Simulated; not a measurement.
# HfTeS (P3m1): notebook

One crystal, HfTeS, is run at these levels: LDA; tasks: single point, equation of state.

All numbers are computed with an electronic-structure code; they aren't measurements. Logs are shortened: lines on timing, memory, paths and dates and some standing lists are left out, and cuts for length are marked.

## (1) The crystal as given

Symmetry: P3m1, No. 156, trigonal system. The conventional cell has a = 3.815 Å, b = 3.815 Å, c = 6.606 Å, α = 90.00°, β = 90.00°, γ = 120.00°. Hf (site symmetry 3m) is surrounded by 3 S at 2.54 Å and 3 Te at 2.89 Å. Te (site symmetry 3m) has 3 Hf at 2.89 Å as nearest neighbours. S (site symmetry 3m) has 3 Hf at 2.54 Å as nearest neighbours.

The cell comes from a database or a generator and needn't be the stable form of this composition.

## (2) Single point, LDA, 26.10 Å³/atom (volume scaled by 0.94)

The input, input.yaml:

```yaml
crystal:
  lattice:
    - [3.7374955519, 0.0, 0.0]
    - [-1.8687477759, 3.2367660945, 0.0]
    - [0.0, 0.0, 6.4712596486]
  atoms:
    - { symbol: Hf, position: [0.3333333333, 0.6666666667, 0.02986153] }
    - { symbol: Te, position: [0.0, 0.0, 0.74742521] }
    - { symbol: S, position: [0.6666666667, 0.3333333333, 0.22271426] }
kpoints:
  mp_grid: { grid: [8, 8, 4] }
scf:
  occupations: { method: fermi_dirac, width: 0.05 }
hamiltonian:
  xc: lda
  pseudopotentials: { kind: all_electron, lapw: { basis_error: 0.002 } }
output:
  forces: true
  stress: true
  eigenvalues: true
```

Potentials or basis: all-electron LAPW, scalar-relativistic.

Launch:

```bash
$ dft run input.yaml --threads 2 --pin off --max-ram 8192MiB --backend cpu --events-out ev --progress --plain --runs-dir out
```

The program printed:

```text
Warning: RAYON_NUM_THREADS=2 ignored (pool sized by the plan → 2); use --threads N
LAPW: plane waves up to 8.027 Å⁻¹, error target 2.0e-3 eV per atom; small_component_spin mean_spin; S in spheres of 1.057 Å, 14 of its electrons in bands, Dirac shells []; Te in spheres of 1.392 Å, 24 of its electrons in bands, Dirac shells []; Hf in spheres of 1.436 Å, 36 of its electrons in bands, Dirac shells [] (how accurate: hamiltonian.pseudopotentials.lapw.basis_error, Limitations)
Engine: dft, aarch64-unknown-linux-gnu
Pseudopotentials: kind: all_electron
Pseudopotential: Hf, LAPW, valence charge 36, lapw/all_electron/scalar/gaussian/Hf, Koelling and Harmon's equation, gaussian nucleus
Pseudopotential: Te, LAPW, valence charge 24, lapw/all_electron/scalar/gaussian/Te, Koelling and Harmon's equation, gaussian nucleus
Pseudopotential: S, LAPW, valence charge 14, lapw/all_electron/scalar/gaussian/S, Koelling and Harmon's equation, gaussian nucleus
Functional definition: SPW92
  exchange = slater_x
  correlation = pw_c
Crystal: 3 atoms, lattice volume = 78.285 Å³
Basis set: ecut = 245.48677441878462 eV, 713 PW (Γ), exchange–correlation at level 2
Bands: 45, of which v1, the nominal top of the filled ones, is band 37 counted from 1 (36 counted from 0)
Symmetry: 6 space group operations
Space group: P3m1 (ITA 156), of the structure as read, at distance tolerance 4.3e-5 Å
k-points: 35 of 256 (time reversal used)
Non-local potential: Hf, projectors of the file, none
Non-local potential: Te, projectors of the file, none
Non-local potential: S, projectors of the file, none
Initial density: superposition of atomic densities (chi_scale 0.1, normalization cell, long waves kept (reshape's long-wave potential 0.12 eV rms))
Initial wavefunctions: plane waves of lowest kinetic energy (no species holds an atomic orbital)
Functional: x = slater, c = lda
iter 1 solved again at ethr=1.91e-3 eV; its pass at ethr=1.00e-1 eV (dr2=1.42e0 eV) is discarded
SCF iter   1: F=—  HF=-605571.988656 eV  |F-HF|=—  |Δ(HF+E_count)|=         —  Δρ=3.47e-2  dr2=1.42e0  ethr=1.91e-3  ⟨swp⟩=2.0  Hψ=10152  notcnv=0
preconditioner: auto → LDOS  [metal: Δε(μ)=0.057 eV  Ē_g=12.794 eV  σ=0.050 eV  W_gap=0.27  n_scr=22 (ndim 8)  ℏωp=23.0 eV  f_vac=0.162  D(μ)=0.51/eV (n_scr^D=2)  β→1.0]
SCF iter   2: F=—  HF=-605572.041826 eV  |F-HF|=—  |Δ(HF+E_count)|=   5.32e-2  Δρ=2.69e-2  dr2=9.77e-1  ethr=1.91e-3  ⟨swp⟩=3.0  Hψ=5353  notcnv=0
iter 3 solved again at ethr=2.95e-5 eV; its pass at ethr=1.32e-3 eV (dr2=2.18e-2 eV) is discarded
SCF iter   3: F=—  HF=-605571.482255 eV  |F-HF|=—  |Δ(HF+E_count)|=   5.60e-1  Δρ=3.85e-3  dr2=2.17e-2  ethr=2.95e-5  ⟨swp⟩=2.0  Hψ=8234  notcnv=0
SCF iter   4: F=—  HF=-605571.443857 eV  |F-HF|=—  |Δ(HF+E_count)|=         —  Δρ=1.76e-3  dr2=3.19e-3  ethr=2.93e-5  ⟨swp⟩=2.0  Hψ=4597  notcnv=0
the basis was enlarged: its passes take 126.2 KiB over the memory plan, 2 of 2 planned eigensolver slots
SCF iter   5: F=—  HF=-605571.441184 eV  |F-HF|=—  |Δ(HF+E_count)|=   2.67e-3  Δρ=5.54e-4  dr2=4.57e-4  ethr=4.32e-6  ⟨swp⟩=2.9  Hψ=4619  notcnv=0
SCF iter   6: F=—  HF=-605571.441135 eV  |F-HF|=—  |Δ(HF+E_count)|=   4.97e-5  Δρ=1.77e-4  dr2=2.66e-5  ethr=6.17e-7  ⟨swp⟩=2.0  Hψ=4562  notcnv=0
SCF iter   7: F=—  HF=-605571.441136 eV  |F-HF|=—  |Δ(HF+E_count)|=   9.30e-7  Δρ=6.08e-5  dr2=1.58e-6  ethr=3.60e-8  ⟨swp⟩=2.0  Hψ=4562  notcnv=0
SCF iter   8: F=—  HF=-605571.441137 eV  |F-HF|=—  |Δ(HF+E_count)|=   9.11e-7  Δρ=1.54e-5  dr2=1.21e-7  ethr=2.14e-9  ⟨swp⟩=2.8  Hψ=4614  notcnv=0
SCF iter   9: F=-605571.441137 eV  HF=-605571.441137 eV  |F-HF|=5.94e-9  |Δ(HF+E_count)|=   7.66e-8  Δρ=3.88e-6  dr2=1.41e-8  ethr=1.64e-10  ⟨swp⟩=2.8  Hψ=4613  notcnv=0
SCF 1 converged in 9 iterations: F = -605571.441137 eV  dr2 = 1.41e-8
SCF converged after 9 iterations
Free energy (F): -605571.441137 eV
Harris-Foulkes:  -605571.441137 eV  (|F-HF|=5.94e-9)
Internal energy: -605571.435074 eV  (E = F + TS)
E sigma→0 (E₀):  -605571.438105 eV
Entropy (-TS):   -0.006063 eV (-2.021 meV/atom)
Fermi energy:    11.872270 eV
--- Per-component energies (eV) ---
  E_band       = -4370.050572
  E_kinetic    = 662003.230263
  E_xc         = -13471.699656
  E_electrostatic = -1254102.965681  (all electrons and nuclei)
  E_smearing   = -0.006063  (= −TS)
  E_closure    = 0.000000  (closes the sum)
  E_atoms      = -605551.305154  (free atoms, spherical and without spin; not in F)
  Σ components = -605571.441137   (vs F -605571.441137, Δ=0.00e0)
  Basis errors (estimates in eV, not in F): energy 7.6e-4 per atom: plane waves 6.7e-4 (3.9e-4 summed), levels above the bands 6.9e-69, relativity 7.5e-9, radial functions 8.5e-5, core shells 2.3e-6; eigenvalues (radial functions only) 2.7e-6; not estimated: angular momenta, meshes, grids; target (lapw.basis_error) 2.0e-3; muffin-tin radii S 1.057 Å, Te 1.392 Å, Hf 1.436 Å
--- Forces (eV/Å), atoms counted from 1 ---
  atom   1  Hf    -0.00000000     0.00000000     0.27719920
  atom   2  Te    -0.00000000     0.00000000    -0.65231045
  atom   3  S     -0.00000000    -0.00000000     0.37511356
  max |Σ_I F_I| component: 2.31e-6 eV/Å
--- Stress (GPa, compression-positive) ---
        0.003588      -0.000000      -0.000000
       -0.000000       0.003588      -0.000000
       -0.000000      -0.000000       2.108547
  P = ⅓ Tr σ = 0.7052 GPa (7.052 kbar)
--- Band table (eV; the first three rows and the last of 35) ---
  k-point 0: bands = ["-193.0162", "-190.0377", "-190.0377", "-190.0347", "-190.0129", "-190.0129", "-146.6452", "-138.7083", "-138.7051", "-138.7051", "-96.8790", "-96.8790", "-96.8427", "-50.9382", "-24.5039", "-24.5039", "-24.4735", "-24.4735", "-24.4582", "-19.6370", "-19.5846", "-19.5846", "-2.1260", "-0.9660", "-0.9503", "-0.9431", "-0.9431", "-0.9367", "-0.9337", "-0.9337", "0.2476", "6.1493", "7.9487", "7.9487", "10.7352", "12.1184", "12.1184", "12.5774", "12.5774", "13.2698", "15.2320", "16.3690", "16.3690", "17.3110", "19.8152"]
  k-point 1: bands = ["-193.0162", "-190.0377", "-190.0377", "-190.0347", "-190.0129", "-190.0129", "-146.6452", "-138.7083", "-138.7051", "-138.7051", "-96.8790", "-96.8790", "-96.8427", "-50.9382", "-24.5039", "-24.5039", "-24.4734", "-24.4734", "-24.4582", "-19.6370", "-19.5846", "-19.5846", "-2.0879", "-0.9645", "-0.9451", "-0.9431", "-0.9431", "-0.9366", "-0.9337", "-0.9337", "0.1354", "6.5422", "7.9560", "7.9560", "9.9111", "12.0662", "12.0662", "12.5679", "12.5679", "13.5233", "15.6841", "16.5348", "16.5348", "17.7626", "19.8729"]
  k-point 2: bands = ["-193.0162", "-190.0377", "-190.0377", "-190.0347", "-190.0129", "-190.0129", "-146.6452", "-138.7083", "-138.7051", "-138.7051", "-96.8790", "-96.8790", "-96.8427", "-50.9382", "-24.5039", "-24.5039", "-24.4735", "-24.4735", "-24.4582", "-19.6371", "-19.5846", "-19.5846", "-2.0474", "-0.9635", "-0.9431", "-0.9431", "-0.9375", "-0.9366", "-0.9337", "-0.9337", "0.0225", "7.1058", "7.9633", "7.9633", "9.0513", "12.0162", "12.0162", "12.5578", "12.5578", "13.6419", "16.1251", "16.7144", "16.7144", "18.7062", "19.2721"]
  k-point 34: bands = ["-193.0162", "-190.0377", "-190.0377", "-190.0347", "-190.0129", "-190.0129", "-146.6452", "-138.7083", "-138.7051", "-138.7051", "-96.8791", "-96.8790", "-96.8427", "-50.9334", "-24.5015", "-24.4971", "-24.4769", "-24.4745", "-24.4526", "-19.7112", "-19.6674", "-19.5962", "-1.2888", "-0.9584", "-0.9530", "-0.9478", "-0.9416", "-0.9383", "-0.9368", "-0.7630", "1.2266", "6.5421", "7.1807", "7.5872", "8.6214", "9.2416", "9.5360", "12.9269", "13.7096", "14.0213", "15.9412", "16.9945", "17.9246", "18.0453", "19.2005"]
```

Run time: 24 s. Hardware: 2 threads of Arm Neoverse V2, shared host; peak memory 0.43 GiB.

What came out:

```yaml
Free_energy: -605571.4411 eV
Pressure: 0.7 GPa
Largest_force: 0.652 eV/Å
Band_gap_on_the_k_mesh: none (metal or under the smearing width)
```

## (3) Single point, LDA, 26.65 Å³/atom (volume scaled by 0.96)

input.yaml: that of step 2 with these lines changed.

```diff
@@ -2,5 +2,5 @@
   lattice:
-    - [3.7374955519, 0.0, 0.0]
-    - [-1.8687477759, 3.2367660945, 0.0]
-    - [0.0, 0.0, 6.4712596486]
+    - [3.7638168104, 0.0, 0.0]
+    - [-1.8819084051, 3.259560973, 0.0]
+    - [0.0, 0.0, 6.5168334011]
   atoms:
```

Potentials or basis: all-electron LAPW, scalar-relativistic.

Launch:

```bash
$ dft run input.yaml --threads 2 --pin off --max-ram 8192MiB --backend cpu --events-out ev --progress --plain --runs-dir out
```

Run time: 24 s. Hardware: 2 threads of Arm Neoverse V2, shared host; peak memory 0.42 GiB.

Results (log left out):

```
Free energy            : -605571.4394 eV
Pressure               : -1.0 GPa
Largest force          : 0.379 eV/Å
Band gap on the k mesh : none (metal or under the smearing width)
```

## (4) Single point, LDA, 27.21 Å³/atom (volume scaled by 0.98)

input.yaml: that of step 3 with these lines changed.

```diff
@@ -2,5 +2,5 @@
   lattice:
-    - [3.7638168104, 0.0, 0.0]
-    - [-1.8819084051, 3.259560973, 0.0]
-    - [0.0, 0.0, 6.5168334011]
+    - [3.789774988, 0.0, 0.0]
+    - [-1.8948874939, 3.2820414142, 0.0]
+    - [0.0, 0.0, 6.5617785]
   atoms:
```

Launch:

```bash
$ dft run input.yaml --threads 2 --pin off --max-ram 8192MiB --backend cpu --events-out ev --progress --plain --runs-dir out
```

Run time: 24 s. Hardware: 2 threads of Arm Neoverse V2, shared host; peak memory 0.42 GiB.

It converged, with:

- Free energy: -605571.4208 eV
- Pressure: -2.5 GPa
- Largest force: 0.198 eV/Å
- Band gap on the k mesh: none (metal or under the smearing width)

## (5) Single point, LDA, 27.76 Å³/atom

input.yaml: that of step 4 with these lines changed.

```diff
@@ -2,5 +2,5 @@
   lattice:
-    - [3.789774988, 0.0, 0.0]
-    - [-1.8948874939, 3.2820414142, 0.0]
-    - [0.0, 0.0, 6.5617785]
+    - [3.8153823525, 0.0, 0.0]
+    - [-1.9076911762, 3.3042180424, 0.0]
+    - [0.0, 0.0, 6.6061161862]
   atoms:
```

Launch:

```bash
$ dft run input.yaml --threads 2 --pin off --max-ram 8192MiB --backend cpu --events-out ev --progress --plain --runs-dir out
```

Wall time 24 s (2 threads of Arm Neoverse V2, shared host); peak memory 0.42 GiB.

Results (log left out):

```
Free energy            : -605571.3872 eV
Pressure               : -3.9 GPa
Largest force          : 0.279 eV/Å
Band gap on the k mesh : none (metal or under the smearing width)
```

## (6) Single point, LDA, 28.32 Å³/atom (volume scaled by 1.02)

input.yaml: that of step 5 with these lines changed.

```diff
@@ -2,5 +2,5 @@
   lattice:
-    - [3.8153823525, 0.0, 0.0]
-    - [-1.9076911762, 3.3042180424, 0.0]
-    - [0.0, 0.0, 6.6061161862]
+    - [3.8406505217, 0.0, 0.0]
+    - [-1.9203252608, 3.3261009188, 0.0]
+    - [0.0, 0.0, 6.649866575]
   atoms:
```

Potentials or basis: all-electron LAPW, scalar-relativistic.

Launch:

```bash
$ dft run input.yaml --threads 2 --pin off --max-ram 8192MiB --backend cpu --events-out ev --progress --plain --runs-dir out
```

It took 24 s on 2 threads of Arm Neoverse V2, shared host; peak memory 0.42 GiB.

It converged, with:

```yaml
Free_energy: -605571.3400 eV
Pressure: -5.1 GPa
Largest_force: 0.468 eV/Å
Band_gap_on_the_k_mesh: none (metal or under the smearing width)
```

## (7) Single point, LDA, 28.87 Å³/atom (volume scaled by 1.04)

input.yaml: that of step 6 with these lines changed.

```diff
@@ -2,5 +2,5 @@
   lattice:
-    - [3.8406505217, 0.0, 0.0]
-    - [-1.9203252608, 3.3261009188, 0.0]
-    - [0.0, 0.0, 6.649866575]
+    - [3.8655905096, 0.0, 0.0]
+    - [-1.9327952548, 3.3476995819, 0.0]
+    - [0.0, 0.0, 6.6930487368]
   atoms:
```

Launch:

```bash
$ dft run input.yaml --threads 2 --pin off --max-ram 8192MiB --backend cpu --events-out ev --progress --plain --runs-dir out
```

Run time: 23 s. Hardware: 2 threads of Arm Neoverse V2, shared host; peak memory 0.42 GiB.

It converged, with:

```
Free energy            : -605571.2807 eV
Pressure               : -6.2 GPa
Largest force          : 0.643 eV/Å
Band gap on the k mesh : none (metal or under the smearing width)
```

## (8) Single point, LDA, 29.43 Å³/atom (volume scaled by 1.06)

input.yaml: that of step 7 with these lines changed.

```diff
@@ -2,5 +2,5 @@
   lattice:
-    - [3.8655905096, 0.0, 0.0]
-    - [-1.9327952548, 3.3476995819, 0.0]
-    - [0.0, 0.0, 6.6930487368]
+    - [3.8902127691, 0.0, 0.0]
+    - [-1.9451063845, 3.3690230841, 0.0]
+    - [0.0, 0.0, 6.7356807699]
   atoms:
```

Launch:

```bash
$ dft run input.yaml --threads 2 --pin off --max-ram 8192MiB --backend cpu --events-out ev --progress --plain --runs-dir out
```

Wall time 24 s (2 threads of Arm Neoverse V2, shared host); peak memory 0.42 GiB.

Results (log left out):

| Quantity | Value |
| --- | --- |
| Free energy | -605571.2105 eV |
| Pressure | -7.2 GPa |
| Largest force | 0.807 eV/Å |
| Band gap on the k mesh | none (metal or under the smearing width) |

## (9) Equation of state, LDA

Potentials or basis: all-electron LAPW, scalar-relativistic.

No new run: the results of the series are fitted here.

What came out:

```
Equilibrium volume                        : 26.32 Å³/atom
Bulk modulus at fixed shape and positions : 82 GPa
Pressure derivative of the bulk modulus   : 4.2
```

Energy against volume, from the lowest point:
```tsv
volume (Å³/atom)	energy (meV/atom)
26.095	0.00
26.650	0.59
27.206	6.78
27.761	17.99
28.316	33.71
28.871	53.47
29.426	76.87
```

Caveat: the cell was scaled at fixed shape and fractional positions, which overstates the stiffness of a crystal with free parameters, most of all of layers and chains. Spin-orbit coupling is left out, which matters for the levels of Hf, Te.
